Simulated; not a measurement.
Molecular dynamics on a 2×2×1 supercell (20 atoms) of Bi2O3 (P-3m1), relaxed with r2SCAN+rVV10. Forces come from r2SCAN in a PAW code: a Langevin thermostat at fixed volume, 1300 K, steps of 3 fs. Spin polarisation is off, nuclei are classical, and the run is far too short for thermal averages.

```yaml
crystal:
  lattice:
    - [7.7022279801, 1.0e-10, 0.0]
    - [-3.8511139901, 6.6703250965, 0.0]
    - [0.0, 0.0, 5.8954446504]
  atoms:
    - { symbol: Bi, position: [0.3333333333, 0.1666666667, 0.7567171528] }
    - { symbol: Bi, position: [0.1666666667, 0.3333333333, 0.2432828472] }
    - { symbol: O, position: [0.3333333333, 0.1666666667, 0.3685010171] }
    - { symbol: O, position: [0.1666666667, 0.3333333333, 0.6314989829] }
    - { symbol: O, position: [0.0, 0.0, 0.0] }
    - { symbol: Bi, position: [0.3333333333, 0.6666666667, 0.7567171528] }
    - { symbol: Bi, position: [0.1666666667, 0.8333333333, 0.2432828472] }
    - { symbol: O, position: [0.3333333333, 0.6666666667, 0.3685010171] }
    - { symbol: O, position: [0.1666666667, 0.8333333333, 0.6314989829] }
    - { symbol: O, position: [0.0, 0.5, 0.0] }
    - { symbol: Bi, position: [0.8333333333, 0.1666666667, 0.7567171528] }
    - { symbol: Bi, position: [0.6666666667, 0.3333333333, 0.2432828472] }
    - { symbol: O, position: [0.8333333333, 0.1666666667, 0.3685010171] }
    - { symbol: O, position: [0.6666666667, 0.3333333333, 0.6314989829] }
    - { symbol: O, position: [0.5, 0.0, 0.0] }
    - { symbol: Bi, position: [0.8333333333, 0.6666666667, 0.7567171528] }
    - { symbol: Bi, position: [0.6666666667, 0.8333333333, 0.2432828472] }
    - { symbol: O, position: [0.8333333333, 0.6666666667, 0.3685010171] }
    - { symbol: O, position: [0.6666666667, 0.8333333333, 0.6314989829] }
    - { symbol: O, position: [0.5, 0.5, 0.0] }
kpoints:
  mp_grid: { grid: [3, 3, 2] }
hamiltonian:
  xc: r2scan
scf:
  occupations: { method: fermi_dirac, width: 0.112 }
md:
  ensemble: nvt_langevin
  temperature: 1300
  timestep: 3.0
  n_steps: 30
  initial_velocities: maxwell_boltzmann
  seed: 7524
```

Run as `dft run input.yaml --threads 4 --pin off --max-ram 4608MiB --backend cpu --events-out ev --progress --plain --runs-dir out`. It ended after 7.6 min on 4 threads of Arm Neoverse N1, with other jobs on the host; peak host memory 1.9 GiB.

```
step  t (fs)  T (K)  free energy F from step 0 (meV/atom)  kinetic energy (meV/atom)  largest force (eV/Å)
   0       0   1235                                   0.0                      159.6                  0.03
   1       3   1208                                   2.8                      156.1                  0.60
   2       6   1262                                  11.1                      163.1                  1.11
   3       9   1151                                  24.0                      148.7                  1.55
   4      12   1145                                  40.1                      148.1                  1.97
   5      15   1035                                  57.7                      133.7                  2.27
   6      18    875                                  73.3                      113.1                  2.42
   7      21    865                                  85.4                      111.8                  2.47
   8      24    849                                  92.4                      109.8                  2.38
   9      27    769                                  92.8                       99.4                  2.21
  10      30    780                                  89.0                      100.8                  2.02
```

The temperature starts at 1235 K, is lowest at step 9 (769 K, 27 fs) and ends at 780 K. The thermostat hasn't had time to restore it. The atoms start on their lattice sites with kinetic energy alone, so much of it first passes into potential energy. By the last step the atoms have moved 0.24 Å in the root mean square, the drift of the whole cell taken out, 0.59 Å at most. The job's limit cut the run after 10 of 30 steps.

Positions (Å) and forces (eV/Å) at step 10:
```
Bi   1.955   1.141   4.565    -1.437  -0.271  -1.235
Bi   0.060   2.245   1.438    -0.164  -1.062   0.565
O    2.088   1.154   2.052    -1.859   0.538   0.336
O    0.055   2.172   3.632     0.202  -0.136   0.916
O    0.272   0.129  -0.209    -0.335  -0.304   0.566
Bi  -0.044   4.472   4.420     0.535  -0.530   0.172
Bi  -1.928   5.562   1.320     0.141   0.838   1.319
O   -0.043   4.331   2.311     1.043   0.188  -1.714
O   -1.610   5.775   3.579    -0.823  -0.057   0.643
O   -2.162   3.401   0.204     0.546   0.259  -0.896
Bi   5.684   1.073   4.470     1.633   0.471  -0.170
Bi   3.918   2.309   1.502     0.427  -1.268  -0.136
O    5.827   1.104   2.107     0.481   0.547   0.596
O    3.938   2.314   3.792     0.478  -0.306  -0.336
O    4.089   0.223   0.537    -0.345  -0.869  -1.643
Bi   3.847   4.332   4.518    -0.309   1.286   0.273
Bi   1.886   5.480   1.456    -0.659   1.424   0.532
O    3.856   4.640   2.293     0.443   0.394  -0.042
O    1.812   5.742   3.731    -0.867  -1.262   0.111
O    1.832   3.471  -0.311     0.869   0.121   0.142
```
